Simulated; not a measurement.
Theory: DFT PBE, scalar-relativistic, plane waves, PAW. All cells share a 420 eV cutoff and Γ-centred k meshes spaced at most 0.3 Å⁻¹ (0.19 for metals, 2π included).

Temperature and zero-point effects are left out. Only the structures computed here compete, so a lower one can exist. The k mesh leaves about 4 meV/atom of noise in metals. Weakly bound directions are ill-defined at this level, which has no dispersion term (NbH2 R3m). No run is spin-polarised.

3 distinct structures were compared, and only named types are asked about.

Question: Which is lower for NbH₂, the 3R molybdenite or the fluorite structure, and by how much?

Answer: The fluorite structure, by 436 meV/atom. It takes 7.9 Å³/atom against 12.6.

Time and hardware: 8 of the runs behind this took 3.1 s to 6.5 min of wall time each (median 12 s), on 1 to 4 threads of AMD EPYC 7R43 (Zen 3) or Arm Neoverse V1 (where recorded). Some shared hosts; development build.
